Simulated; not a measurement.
**Elastic constants of BaAlGeH (P3m1), step by step**

```yaml
crystal:
  lattice:
    - [4.32883, 0.00000, 0.00000]
    - [-2.16441, 3.74888, 0.00000]
    - [0.00000, 0.00000, 5.09145]
  atoms:
    - { symbol: Ba, position: [0.00000, 0.00000, 0.99773] }
    - { symbol: Al, position: [0.66667, 0.33333, 0.53659] }
    - { symbol: Ge, position: [0.33333, 0.66667, 0.45185] }
    - { symbol: H, position: [0.66667, 0.33333, 0.87872] }
```

The conventional cell has a = 4.329 Å, b = 4.329 Å, c = 5.091 Å, α = 90.00°, β = 90.00°, γ = 120.00°. Ba (atom 1) has 3 H at 2.57 Å as nearest neighbours. Al (atom 2) is surrounded by 1 H at 1.74 Å. Around Ge (atom 3) lie 3 Al at 2.54 Å. Around H (atom 4) lie 1 Al at 1.74 Å.

Unless marked otherwise, the numbers come from PBEsol, all-electron LAPW, scalar-relativistic. k mesh 6×6×4, strains of ±0.005, fixed occupations, basis error target 1 meV/atom. The cell was relaxed by PAW under this functional.

The cell is trigonal and carries a residual pressure of -0.01 GPa at this level. Each strain component that symmetry leaves independent is applied at ±0.005, the ions relax wherever a strain frees them, and the stress (tension positive, GPa) is read. Shears are engineering strains, γ = 2ε.

| strain | size | σxx | σyy | σzz | σyz | σxz | σxy |
| --- | --- | --- | --- | --- | --- | --- | --- |
| xx | -0.005 | -0.6812 | -0.1760 | -0.0496 | 0.0863 | 0.0000 | 0.0000 |
| xx | +0.005 | 0.6118 | 0.1197 | 0.2072 | -0.0833 | 0.0000 | 0.0000 |
| zz | -0.005 | -0.1563 | -0.1563 | -0.2335 | 0.0000 | 0.0000 | 0.0000 |
| zz | +0.005 | 0.1015 | 0.1015 | 0.3932 | 0.0000 | 0.0000 | 0.0000 |
| yz | -0.005 | 0.0596 | -0.1115 | 0.0796 | -0.2184 | 0.0000 | 0.0000 |
| yz | +0.005 | -0.1101 | 0.0582 | 0.0796 | 0.2170 | 0.0000 | 0.0000 |

A central difference gives one constant, for example C11 ≈ (0.6118 − (-0.6812))/(0.01) = 129.3 GPa; the program then imposes the crystal's symmetry on the whole matrix.

Task: What are the independent elastic constants?

Result: C11 = 129.3, C12 = 29.6, C13 = 25.7, C14 = -17.0, C33 = 62.7, C44 = 43.5 GPa.

Task: Is the crystal stable against homogeneous strain?

Result: The least eigenvalue of the 6×6 matrix is 29.4 GPa, so yes.

Task: What moduli does a random aggregate of grains have?

Result: Voigt and Reuss bounds: B from 47.6 to 53.7 and G from 36.6 to 43.4 GPa; their means are B = 50.7 and G = 40.0 GPa. Then E = 9BG/(3B + G) = 95.0 GPa, ν = (3B − 2G)/(6B + 2G) = 0.187 and B/G = 1.27, on the brittle side of Pugh's 1.75 (a rule of thumb, made for metals; it doesn't predict ductility here).

Task: With the density of 4.782 g/cm³, how fast does sound travel, and what Debye temperature follows?

Result: 

```tsv
direction	slow (m/s)	middle (m/s)	fast (m/s)
x	2481	3657	5200
y	2903	3229	5264
z	3018	3018	3620
```

The mean of v⁻³ over directions and branches gives v_m = 3119 m/s and θ_D = (ħ/k_B) v_m (6π²n)^(1/3) = 338 K, n being atoms per volume. Young's modulus spans 54 to 141 GPa over directions, and the universal anisotropy index is 1.05.

Task: How far do the constants move if PAW replaces LAPW in the same cell?

Result: 

```tsv
constant	LAPW (GPa)	PAW (GPa)	difference
C11	129.3	129.4	0.1
C12	29.6	29.7	0.1
C13	25.7	25.8	0.1
C14	-17.0	-17.0	0.0
C33	62.7	62.5	-0.2
C44	43.5	43.4	-0.1
```

Limits of these numbers: constants at zero field, no piezoelectric stiffening; the frozen-core PAW files of the compared runs were fitted under PBE, their cores solved anew for this functional.

Timing: of two timed runs behind this (PBEsol elastic-constant; inputs of 4 atoms), the shorter needed 2 min of wall time and the longer 15 min, on 2 threads of Arm Neoverse V2. Launch command: `dft run input.yaml --threads 2 --pin off --max-ram 5120MiB --backend cpu --events-out ev --progress --plain --runs-dir out`. The hosts were shared, and the program was a development build.
